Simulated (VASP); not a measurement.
# Mo (Im-3m) in VASP: a series of runs

Runs on Mo. Level: PBE. Tasks: relaxation of cell and atoms, single point.

Program: VASP 6.6.1. These are calculated values, not measurements. Logs are shortened: lines on timing, memory, paths and dates and some standing lists are left out, and cuts for length are marked.

### 1 The crystal as given

It takes space group Im-3m (No. 229, cubic). Conventional cell: a = 3.168 Å, b = 3.168 Å, c = 3.168 Å, α = 90.00°, β = 90.00°, γ = 90.00°. Mo (site symmetry m-3m) is surrounded by 8 Mo at 2.74 Å.

### 2 Relaxation of cell and atoms, PBE

The input, INCAR:

```
SYSTEM = Mo
PREC = Accurate ; ENCUT = 600
EDIFF = 1E-7 ; ISMEAR = -1
SIGMA = 0.05 ; LREAL = .False.
LASPH = .True. ; NELM = 80
ALGO = Normal ; ISIF = 3
LWAVE = .False. ; LCHARG = .False.
GGA = PE ; IBRION = 2
NSW = 40 ; EDIFFG = -0.01
PSTRESS = 0
```

The input, KPOINTS:

```
Automatic mesh
0
Gamma
  12 12 12
  0 0 0
```

The input, POSCAR:

```
Mo
1.0
   -1.5838089719      1.5838089719      1.5838089719
    1.5838089719     -1.5838089719      1.5838089719
    1.5838089719      1.5838089719     -1.5838089719
Mo
1
Direct
    0.0000000000      0.0000000000      0.0000000000
```

Potentials or basis: VASP PAW PBE potentials, release 64 (Mo_sv).

Started as:

```sh
$ cat potpaw_PBE.64/Mo_sv/POTCAR > POTCAR
$ mpirun -np 1 vasp_std > vasp.out
```

OUTCAR:

```text
SYSTEM = Mo
   PREC = Accurate
   ENCUT = 600
   EDIFF = 1E-7
   ISMEAR = -1
   LREAL = .False.
   LASPH = .True.
   NELM = 80
   ISIF = 3
   GGA = PE
   IBRION = 2
   NSW = 40
   EDIFFG = -0.01
   PSTRESS = 0

 ion  position               nearest neighbor table
   1  0.000  0.000  0.000-

  LATTYP: Found a body centered cubic cell.
 ALAT       =     3.1676179438

  Lattice vectors:

 A1 = (  -1.5838089719,   1.5838089719,   1.5838089719)
 A2 = (   1.5838089719,  -1.5838089719,   1.5838089719)
 A3 = (   1.5838089719,   1.5838089719,  -1.5838089719)

Analysis of symmetry for initial positions (statically):
=====================================================================
 Subroutine PRICEL returns:
 Original cell was already a primitive cell.

 Routine SETGRP: Setting up the symmetry group for a
 body centered cubic supercell.

 Subroutine GETGRP returns: Found 48 space group operations
 (whereof 48 operations were pure point group operations)
 out of a pool of 48 trial point group operations.

The static configuration has the point symmetry O_h .

Analysis of symmetry for dynamics (positions and initial velocities):
=====================================================================
 Subroutine PRICEL returns:
 Original cell was already a primitive cell.

 Routine SETGRP: Setting up the symmetry group for a
 body centered cubic supercell.

 Subroutine GETGRP returns: Found 48 space group operations
 (whereof 48 operations were pure point group operations)
 out of a pool of 48 trial point group operations.

The dynamic configuration has the point symmetry O_h .

 Subroutine INISYM returns: Found 48 space group operations
 (whereof 48 operations are pure point group operations),
 and found     1 'primitive' translations

----------------------------------------------------------------------------------------

                                     Primitive cell

  volume of cell :      15.8916

  direct lattice vectors                    reciprocal lattice vectors
    -1.583808972  1.583808972  1.583808972     0.000000000  0.315694638  0.315694638
     1.583808972 -1.583808972  1.583808972     0.315694638  0.000000000  0.315694638
     1.583808972  1.583808972 -1.583808972     0.315694638  0.315694638  0.000000000

  length of vectors
     2.743237609  2.743237609  2.743237609     0.446459639  0.446459639  0.446459639

  position of ions in fractional coordinates (direct lattice)
     0.000000000  0.000000000  0.000000000

  ion indices of the primitive-cell ions
   primitive index   ion index
                 1           1

----------------------------------------------------------------------------------------

 KPOINTS: Automatic mesh

Automatic generation of k-mesh.
 Grid dimensions read from file:
 generate k-points for:   12   12   12

 Generating k-lattice:

  Cartesian coordinates                     Fractional coordinates (reciprocal lattice)
     0.000000000  0.026307886  0.026307886     0.083333333  0.000000000  0.000000000
     0.026307886  0.000000000  0.026307886     0.000000000  0.083333333  0.000000000
     0.026307886  0.026307886  0.000000000     0.000000000  0.000000000  0.083333333

  Length of vectors
     0.037204970  0.037204970  0.037204970

  Shift w.r.t. Gamma in fractional coordinates (k-lattice)
     0.000000000  0.000000000  0.000000000

 Subroutine IBZKPT returns following result:
 ===========================================

 Found     72 irreducible k-points:

 Following reciprocal coordinates:
            Coordinates               Weight
  0.000000  0.000000  0.000000      1.000000
  0.083333  0.000000  0.000000     12.000000
  0.166667  0.000000  0.000000     12.000000
  0.250000  0.000000  0.000000     12.000000
  0.333333  0.000000  0.000000     12.000000
  0.416667  0.000000  0.000000     12.000000
[... 16 lines left out ...]
  0.333333  0.083333  0.083333     24.000000
  0.416667  0.083333  0.083333     12.000000
 [... further k-points ...]
   k-points           NKPTS =     72   k-points in BZ     NKDIM =     72   number of bands    NBANDS=     11
   number of dos      NEDOS =    301   number of ions     NIONS =      1
   total plane-waves  NPLWV =  13824
   dimension x,y,z NGX =    24 NGY =   24 NGZ =   24
   dimension x,y,z NGXF=    48 NGYF=   48 NGZF=   48
   ions per type =               1
   NGX,Y,Z   is equivalent  to a cutoff of  14.54, 14.54, 14.54 a.u.
   NGXF,Y,Z  is equivalent  to a cutoff of  29.09, 29.09, 29.09 a.u.
 SYSTEM =  Mo
   PREC   = accura    normal or accurate (medium, high low for compatibility)
   ISTART =      0    job   : 0-new  1-cont  2-samecut
   ICHARG =      2    charge: 1-file 2-atom 10-const
   ISPIN  =      1    spin polarized calculation?
   LNONCOLLINEAR =      F non collinear calculations
   LSORBIT =      F    spin-orbit coupling
   LASPH  =      T    aspherical Exc in radial PAW
   ENCUT  =  600.0 eV  44.10 Ry    6.64 a.u.   5.48  5.48  5.48*2*pi/ulx,y,z
   NELM   =     80;   NELMIN=  2; NELMDL= -5     # of ELM steps
   EDIFF  = 0.1E-06   stopping-criterion for ELM
   LREAL  =      F    real-space projection
   EDIFFG = -.1E-01   stopping-criterion for IOM
   NSW    =     40    number of steps for IOM
   IBRION =      2    ionic relax: 0-MD 1-quasi-New 2-CG
   NFREE  =      1    steps in history (QN), initial steepest desc. (CG)
   ISIF   =      3    stress and relaxation
   ISYM   =      2    0-nonsym 1-usesym 2-fastsym
   POTIM  = 0.5000    time-step for ionic-motion
   TEBEG  =    0.0;   TEEND  =   0.0 temperature during run
   PSTRESS=    0.0 pullay stress
   NELECT =      14.0000    total number of electrons
   NUPDOWN=      -1.0000    fix difference up-down
   EMIN   =  10.00;   EMAX   =-10.00  energy-range for DOS
   EFERMI =   0.00;   METHOD = LEGACY
   ISMEAR =    -1;   SIGMA  =   0.05  broadening in eV -4-tet -1-fermi 0-gaus
   EFERMI_NEDOS =   21; number of points for ismear=-14 and -15
   IALGO  =     38    algorithm
   IMIX   =      4    mixing-type and parameters
     AMIX     =   0.40;   BMIX     =  1.00
     AMIX_MAG =   1.60;   BMIX_MAG =  1.00
  volume/ion in A,a.u.               =      15.89       107.24
  Fermi-wavevector in a.u.,A,eV,Ry     =   1.569380  2.965698 33.510508  2.462953
  Thomas-Fermi vector in A             =   2.671271
   LORBIT       =      0    0 simple, 1 ext, 2 COOP (PROOUT), +10 PAW based schemes
   GGA     = PE    functional components
   LHFCALC =     F    Hartree Fock is set to
   AEXX    =    0.0000 exact exchange contribution
   IVDW    =     0    specifies the selected vdW correction
   LEPSILON=     F    determine dielectric tensor
   LRPA    =     F    only Hartree local field effects (RPA)
 conjugate gradient relaxation of ions
 non-spin polarized calculation
  energy-cutoff  :      600.00
  volume of cell :       15.89
 maximum number of plane-waves:       555
 NGX is ok and might be reduce to    24
   NGX = 11   NGY = 11   NGZ = 11

--------------------------------------- Ionic step        1  -------------------------------------------

 number of electron      14.0000002 magnetization

 Free energy of the ion-electron system (eV)
  ---------------------------------------------------
  ext. energy  EPLUGINS =         0.00000000
  ---------------------------------------------------
  free energy    TOTEN  =       -10.95129809 eV

  energy without entropy =      -10.94873641  energy(sigma->0) =      -10.95001725

------------------------ aborting loop because EDIFF is reached ----------------------------------------

  FORCE on cell =-STRESS in cart. coord.  units (eV):
  Direction    XX          YY          ZZ          XY          YZ          ZX
  --------------------------------------------------------------------------------------
  -------------------------------------------------------------------------------------
  Total       -0.1443389     -0.1443389     -0.1443389      0.0000000      0.0000000     -0.0000000
  in kB      -14.5520932    -14.5520932    -14.5520932      0.0000000      0.0000000     -0.0000000
  external PRESSURE =     -14.5520932 kB  Pullay stress =       0.0000000 kB
[... 55 lines left out ...]
  energy  without entropy=      -10.9462102131  energy(sigma->0) =      -10.94742540

--------------------------------------- Ionic step        3  -------------------------------------------

 number of electron      14.0000002 magnetization

 Free energy of the ion-electron system (eV)
  ---------------------------------------------------
  ext. energy  EPLUGINS =         0.00000000
  ---------------------------------------------------
  free energy    TOTEN  =       -10.95171046 eV

  energy without entropy =      -10.94918016  energy(sigma->0) =      -10.95044531

 E-fermi :  12.3737     XC(G=0): -13.3288

 val. band max:       12.3691258898   @ k =   0.5000   0.5000   0.0833
 cond. band min:      12.4231671403   @ k =  -0.3333   0.3333   0.2500
 fundamental gap:      0.0540412504
 Fermi energy:        12.3737131580

 k-point     1 :       0.0000    0.0000    0.0000
  band No.  band energies     occupation
      1     -48.8592      2.00000
      2     -22.1508      2.00000
      3     -22.1508      2.00000
      4     -22.1508      2.00000
      5       5.2199      2.00000
      6      11.0771      2.00000
      7      11.0771      2.00000
      8      11.0771      2.00000
      9      14.0619      0.00000
     10      14.0619      0.00000
     11      27.2348      0.00000
[... 309 lines left out ...]
 k-point    24 :       0.4167    0.0833    0.0833
  band No.  band energies     occupation
      1     -48.6008      2.00000
      2     -23.4147      2.00000
      3     -22.6468      2.00000
      4     -22.2520      2.00000
      5       7.7299      2.00000
      6       9.0620      2.00000
      7      12.7208      0.00193
      8      14.2461      0.00000
      9      14.7346      0.00000
     10      18.6979      0.00000
     11      23.3358      0.00000

 [... further k-points ...]

------------------------ aborting loop because EDIFF is reached ----------------------------------------

  FORCE on cell =-STRESS in cart. coord.  units (eV):
  Direction    XX          YY          ZZ          XY          YZ          ZX
  --------------------------------------------------------------------------------------
  -------------------------------------------------------------------------------------
  Total       -0.0003162     -0.0003162     -0.0003162     -0.0000000      0.0000000     -0.0000000
  in kB       -0.0320625     -0.0320625     -0.0320625     -0.0000000      0.0000000     -0.0000000
  external PRESSURE =      -0.0320625 kB  Pullay stress =       0.0000000 kB
[... 16 lines left out ...]
  FREE ENERGIE OF THE ION-ELECTRON SYSTEM (eV)
  ---------------------------------------------------
  free  energy   TOTEN  =       -10.9517104639 eV

  energy  without entropy=      -10.9491801628  energy(sigma->0) =      -10.95044531

 reached required accuracy - stopping structural energy minimisation
```

It took 16 s on 1 thread of Intel Xeon Platinum 8488C (Sapphire Rapids), shared host; peak memory 0.15 GiB.

What came out:

* Free energy: -10.9517 eV
* Relaxed volume: 15.80 Å³/atom
* Relaxed cell: a = 2.738 Å, b = 2.738 Å, c = 2.738 Å, α = 109.47°, β = 109.47°, γ = 109.47°
* Space group after relaxing (to 0.05 Å): Im-3m (No. 229)
* Energy gained by relaxing: 0.4 meV/atom
* Ionic steps: 3
* Pressure after relaxing: 0.0 GPa
* Band gap on the k mesh: none (metal or under the smearing width)

Step by step:
| step | energy change (eV) | largest force (eV/Å) | pressure (GPa) | volume (Å³) |
| --- | --- | --- | --- | --- |
| 1 | 0.0000 | 0.0000 | -1.46 | 15.89 |
| 2 | 0.0027 | 0.0000 | 4.16 | 15.56 |
| 3 | -0.0004 | 0.0000 | 0.00 | 15.80 |

Final structure:
```yaml
crystal:
  lattice:
    - [-1.58084, 1.58084, 1.58084]
    - [1.58084, -1.58084, 1.58084]
    - [1.58084, 1.58084, -1.58084]
  atoms:
    - { symbol: Mo, position: [0.00000, 0.00000, 0.00000] }
```

### 3 Single point, PBE (grid = ENCUT=400 dk=0.9 cell=2x2x1 ISMEAR=1 SIGMA=0.1 LREAL=Auto EDIFF=1e-06)

The input, INCAR:

```
PREC = Accurate ; ENCUT = 400
EDIFF = 1E-6 ; ISMEAR = 1
SIGMA = 0.1 ; LREAL = Auto
LASPH = True ; NELM = 120
ALGO = Fast ; ISIF = 2
LWAVE = False ; LCHARG = False
GGA = PE ; NBANDS = 36
```

The input, KPOINTS:

```
Automatic mesh
0
Gamma
  4 4 4
```

The input, POSCAR:

```
Mo
1.0
   -3.1676179438      3.1676179438      3.1676179438
    3.1676179438     -3.1676179438      3.1676179438
    1.5838089719      1.5838089719     -1.5838089719
Mo
4
Direct
    0.0000000000      0.0000000000      0.0000000000
    0.0000000000      0.5000000000      0.0000000000
    0.5000000000      0.0000000000      0.0000000000
    0.5000000000      0.5000000000      0.0000000000
```

Potentials or basis: VASP PAW PBE potentials, release 64 (Mo_sv).

Started as:

```sh
$ cat potpaw_PBE.64/Mo_sv/POTCAR > POTCAR
$ mpirun -np 1 vasp_std > vasp.out
```

OUTCAR:

```text
PREC = Accurate
   ENCUT = 400
   EDIFF = 1E-6
   ISMEAR = 1
   LREAL = Auto
   LASPH = True
   NELM = 120
   ISIF = 2
   GGA = PE

 Found     13 irreducible k-points:

 Following reciprocal coordinates:
            Coordinates               Weight
  0.000000  0.000000  0.000000      1.000000
  0.250000  0.000000  0.000000      6.000000
  0.500000  0.000000  0.000000      3.000000
  0.250000  0.250000  0.000000      6.000000
  0.000000  0.000000  0.250000      6.000000
  0.250000  0.000000  0.250000      6.000000
   k-points           NKPTS =     13   k-points in BZ     NKDIM =     13   number of bands    NBANDS=     36
   number of dos      NEDOS =    301   number of ions     NIONS =      4
   total plane-waves  NPLWV =  23328
   dimension x,y,z NGX =    36 NGY =   36 NGZ =   18
   dimension x,y,z NGXF=    72 NGYF=   72 NGZF=   36
   ions per type =               4
   NGX,Y,Z   is equivalent  to a cutoff of  10.91, 10.91, 10.91 a.u.
   NGXF,Y,Z  is equivalent  to a cutoff of  21.82, 21.82, 21.82 a.u.
 SYSTEM =  unknown system
   PREC   = accura    normal or accurate (medium, high low for compatibility)
   ISTART =      0    job   : 0-new  1-cont  2-samecut
   ICHARG =      2    charge: 1-file 2-atom 10-const
   ISPIN  =      1    spin polarized calculation?
   LNONCOLLINEAR =      F non collinear calculations
[... 57 lines left out ...]
 cond. band min:      12.2066272596   @ k =   0.5000   0.2500   0.2500
 fundamental gap:      0.1274361652
 Fermi energy:        12.2008961191

 k-point     1 :       0.0000    0.0000    0.0000
  band No.  band energies     occupation
      1     -48.9505      2.00000
      2     -48.7028      2.00000
      3     -48.7028      2.00000
      4     -48.7028      2.00000
      5     -23.5822      2.00000
      6     -23.5822      2.00000
[... 223 lines left out ...]
     35      14.5365      0.00000
     36      15.3816      0.00000

 [... further k-points ...]

------------------------ aborting loop because EDIFF is reached ----------------------------------------

  FORCE on cell =-STRESS in cart. coord.  units (eV):
  Direction    XX          YY          ZZ          XY          YZ          ZX
  --------------------------------------------------------------------------------------
  -------------------------------------------------------------------------------------
  Total       -0.4106201     -0.4106201     -0.4106201      1.2935413     -1.2935413     -1.2935413
  in kB      -10.3495713    -10.3495713    -10.3495713     32.6033701    -32.6033701    -32.6033701
  external PRESSURE =     -10.3495713 kB  Pullay stress =       0.0000000 kB

 VOLUME and BASIS-vectors are now :
 -----------------------------------------------------------------------------
  energy-cutoff  :      400.00
  volume of cell :       63.57
      direct lattice vectors                 reciprocal lattice vectors
    -3.167617944  3.167617944  3.167617944     0.000000000  0.157847319  0.157847319
     3.167617944 -3.167617944  3.167617944     0.157847319  0.000000000  0.157847319
     1.583808972  1.583808972 -1.583808972     0.315694638  0.315694638  0.000000000

 POSITION                                       TOTAL-FORCE (eV/Angst)
 -----------------------------------------------------------------------------------
      0.00000      0.00000      0.00000        -0.000000      0.000000     -0.000000
      1.58381     -1.58381      1.58381         0.000000     -0.000000     -0.000000
     -1.58381      1.58381      1.58381         0.000000      0.000000     -0.000000
      0.00000      0.00000      3.16762         0.000000     -0.000000      0.000000
 -----------------------------------------------------------------------------------
    total drift:                               -0.000000     -0.000000      0.000000

  FREE ENERGIE OF THE ION-ELECTRON SYSTEM (eV)
  ---------------------------------------------------
  free  energy   TOTEN  =       -43.5320674084 eV

  energy  without entropy=      -43.5333106101  energy(sigma->0) =      -43.53248181
```

stdout:

```text
POSCAR found type information on POSCAR Mo
 POSCAR found :  1 types and       4 ions
 scaLAPACK will be used
 -----------------------------------------------------------------------------
|                                                                             |
|                                                                             |
|     You have a (more or less) 'small supercell' and for smaller cells       |
|     it is recommended to use the reciprocal-space projection scheme!        |
|     The real-space optimization is not efficient for small cells and it     |
|     is also less accurate ...                                               |
|     Therefore, set LREAL=.FALSE. in the INCAR file.                         |
|                                                                             |
 -----------------------------------------------------------------------------

 LDA part: xc-table for (Slater+PW92), standard interpolation
 POSCAR, INCAR and KPOINTS ok, starting setup
 FFT: planning ... GRIDC
 FFT: planning ... GRID_SOFT
 FFT: planning ... GRID
 WAVECAR not read
 entering main loop
```

It took 27 s on 1 thread of Intel Xeon Platinum 8488C (Sapphire Rapids), shared host; peak memory 0.16 GiB.

The run converged, but some of its settings lie outside the range that counts as converged, so its numbers aren't taken as properties of the crystal.

Results:

```yaml
Free_energy: -43.5321 eV
Pressure: -1.0 GPa
Band_gap_on_the_k_mesh: none (metal or under the smearing width)
```

Caveat: the k mesh is coarse (spacing up to 0.70 Å⁻¹), so the values aren't converged; the result breaks the symmetry of the cell; the run breaks the cell's symmetry a little.

### 4 Single point, PBE (grid = ENCUT=400 dk=0.6 cell=2x2x1 ISMEAR=1 SIGMA=0.1 LREAL=Auto EDIFF=1e-06)

INCAR is that of step 3.

The input, KPOINTS:

```
Automatic mesh
0
Gamma
  5 5 5
```

POSCAR is that of step 3.

Started as:

```sh
$ cat potpaw_PBE.64/Mo_sv/POTCAR > POTCAR
$ mpirun -np 1 vasp_std > vasp.out
```

It took 62 s on 1 thread of Intel Xeon Platinum 8488C (Sapphire Rapids), shared host; peak memory 0.16 GiB.

These settings aren't checked as converged: the numbers below hold their error.

Results:

```yaml
Free_energy: -43.7283 eV
Pressure: -3.2 GPa
Band_gap_on_the_k_mesh: none (metal or under the smearing width)
```

Caveat: the k mesh is coarse (spacing up to 0.56 Å⁻¹), so the values aren't converged; the result breaks the symmetry of the cell; the run breaks the cell's symmetry a little.

### 5 Single point, PBE (grid = ENCUT=280 dk=0.35 cell=2x2x1 ISMEAR=1 SIGMA=0.1 LREAL=Auto EDIFF=1e-06)

INCAR, as its differences from that of step 4:

```diff
@@ -1,2 +1,2 @@
-PREC = Accurate ; ENCUT = 400
+PREC = Accurate ; ENCUT = 280
 EDIFF = 1E-6 ; ISMEAR = 1
```

The input, KPOINTS:

```
Automatic mesh
0
Gamma
  9 9 9
```

POSCAR is that of step 4.

Started as:

```sh
$ cat potpaw_PBE.64/Mo_sv/POTCAR > POTCAR
$ mpirun -np 1 vasp_std > vasp.out
```

Run time: 99 s. Hardware: 1 thread of Intel Xeon Platinum 8488C (Sapphire Rapids), shared host; peak memory 0.17 GiB.

The run converged, but some of its settings lie outside the range that counts as converged, so its numbers aren't taken as properties of the crystal.

What came out:

| Quantity | Value |
| --- | --- |
| Free energy | -43.7425 eV |
| Band gap on the k mesh | none (metal or under the smearing width) |

Caveat: the cutoff is under 1.25 times the usual one of these potentials, so pressure, stress and relaxed cells hold a basis-set (Pulay) error; the result breaks the symmetry of the cell; the run breaks the cell's symmetry a little.

### 6 The reference run

An earlier run on the cell as given: functional PBE; potentials or basis VASP PAW PBE potentials, release 64 (Mo_sv); cutoff 520 eV; k mesh 12 × 12 × 12; occupations fermi-dirac, width 0.05 eV; no spin polarisation.

- Pressure: -1.4 GPa
- Band gap on the k mesh: none (metal or under the smearing width)
